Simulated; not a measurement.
## Sc2Al: a faulty run and its cure

The input below was meant for crystalline Sc2Al, with r2SCAN, plane waves and PAW.

```yaml
crystal:
  lattice:
    - [4.8926114005, 0.0, 0.0]
    - [-2.4463057002, 4.2371257637, 0.0]
    - [0.0, 0.0, 6.16142057]
  atoms:
    - { symbol: Sc, position: [-0.0454534433, -0.0017809822, -0.013687226] }
    - { symbol: Sc, position: [-0.0284268869, -0.0368989275, 0.4837336441] }
    - { symbol: Sc, position: [0.3456884097, 0.6825430099, 0.7278204777] }
    - { symbol: Sc, position: [0.6486893173, 0.3512320196, 0.2574047799] }
    - { symbol: Al, position: [0.2817314936, 0.6605338101, 0.2532401054] }
    - { symbol: Al, position: [0.6469077217, 0.3281735927, 0.781763853] }
basis:
  ecutwfc: 500
kpoints:
  mp_grid: { grid: [6, 6, 4] }
hamiltonian:
  xc: r2scan
scf:
  occupations: { method: gaussian, width: 0.1 }
output:
  forces: true
  stress: true
  eigenvalues: true
relax:
  adjacent_minimum: "off"
  f_tol: 0.005
  max_steps: 2
  cell: { stress_tol: 0.05 }
```

Command:

```bash
dft run input.yaml --threads 1 --pin off --max-ram 2560MiB --backend cpu --events-out ev --progress --plain --runs-dir out
```

Output, shortened (HF is the Harris–Foulkes energy, dr2 the density residual in eV):

```text
Symmetry: 1 space group operations
Space group: P1 (ITA 1), of the structure as read, at distance tolerance 5.0e-5 Å
k-points: 76 of 144 (time reversal used)
PAW frozen core: Sc, regenerated for the run's functional (the file was generated under x = pbe(κ = 0.804, μ = 0.2195), c = pbe(β = 0.0667))
PAW frozen core: Al, regenerated for the run's functional (the file was generated under x = pbe(κ = 0.804, μ = 0.2195), c = pbe(β = 0.0667))
Initial density: superposition of atomic densities, corrected by the library's trained network
SCF iter   1: HF=-9644.974948 eV  Δρ=1.13e-2  dr2=2.07e-1  dr2_τ=2.28e-2
SCF iter   2: HF=-9645.064616 eV  Δρ=4.67e-3  dr2=3.87e-2  dr2_τ=1.39e-3
SCF iter   3: HF=-9645.058301 eV  Δρ=1.50e-3  dr2=3.04e-3  dr2_τ=2.93e-4
SCF iter   4: HF=-9645.059092 eV  Δρ=7.54e-4  dr2=1.16e-3  dr2_τ=7.88e-5
   ...
SCF 1 converged in 8 iterations: F = -9645.059116 eV  dr2 = 7.66e-8
relax step   1: F+E_penalty+E_count = -9645.05911587 eV  Δ(F+E_penalty+E_count) = +0.000e0 eV  max|allowed force component| = 1.067e0 eV/Å  Δτ_max = 0.0000 Å  P = +0.975 GPa  Ω = 127.730 Å³  (8 SCF iters, dr2 threshold 1.00e-7 eV, accepted)
Crystal: 6 atoms, lattice volume = 127.149 Å³
Basis set: ecut = 500 eV, 3205 PW (Γ), exchange–correlation on 144×144×180 points (64 copies of the dense FFT grid, shifted against one another)
Initial density: handed on by an earlier stage of this run
SCF iter  10: HF=-9645.469544 eV  Δρ=2.65e-6  dr2=1.38e-8  dr2_τ=7.16e-10
SCF iter  11: HF=-9645.469544 eV  Δρ=7.44e-7  dr2=9.39e-10  dr2_τ=2.55e-11
SCF iter  12: F=-9645.469544 eV  HF=-9645.469544 eV  Δρ=1.90e-7  dr2=5.70e-11  dr2_τ=2.80e-12
SCF 2 converged in 12 iterations: F = -9645.469544 eV  dr2 = 5.70e-11
relax step   2: F+E_penalty+E_count = -9645.46954395 eV  Δ(F+E_penalty+E_count) = -4.104e-1 eV  max|allowed force component| = 3.947e-1 eV/Å  Δτ_max = 0.1949 Å  P = +0.274 GPa  Ω = 127.149 Å³  energy of the carried Pulay correction = +2.472e-4 eV  (12 SCF iters, accepted)
Step failed. What follows is not a result of the run: it is the report of the last solve that finished, which converged after 12 SCF iterations.
Free energy (F): -9645.469544 eV
E sigma→0 (E₀):  -9645.453302 eV
Entropy (-TS):   -0.032485 eV (-5.414 meV/atom)
Fermi energy:    9.270818 eV
--- Forces (eV/Å), atoms counted from 1 ---
  atom   1  Sc    -0.08617361    -0.14397926    -0.02959043
  atom   2  Sc    -0.19530699    -0.10166844     0.06097905
  atom   3  Sc     0.34636844     0.39471194     0.12187268
  atom   4  Sc     0.24803300     0.34361897    -0.06488184
  atom   5  Al     0.01347797    -0.22805775     0.02673473
  atom   6  Al    -0.32639159    -0.26465176    -0.11508136
--- Stress (GPa, compression-positive) ---
        0.402235       0.230444      -0.009981
        0.230444       0.370040      -0.001839
       -0.009981      -0.001839      -0.156827
  P = ⅓ Tr σ = 0.2051 GPa (2.051 kbar)
```

Task: Which fault does the input hold?
A. A cutoff far under the potentials' need
B. A relaxation cut at too few steps
C. An unconverged density accepted at the iteration limit
D. Plain mixing at a large step in a long cell
E. A smearing that washes the moments out

Result: B. Forces or stress still stood over their tolerances at the last step allowed. The cure is more steps.

Fix:

```diff
 relax:
-  max_steps: 2
+  max_steps: 100
```

With the mended input the run converges and gives a pressure of 0.02 GPa, a largest force of 0.001 eV/Å, no gap.

The mended run took 12 min on 1 thread of Intel(R) Xeon(R) Processor @ 2.50GHz (Skylake/Cascade Lake), on a shared host, peak memory 0.75 GiB.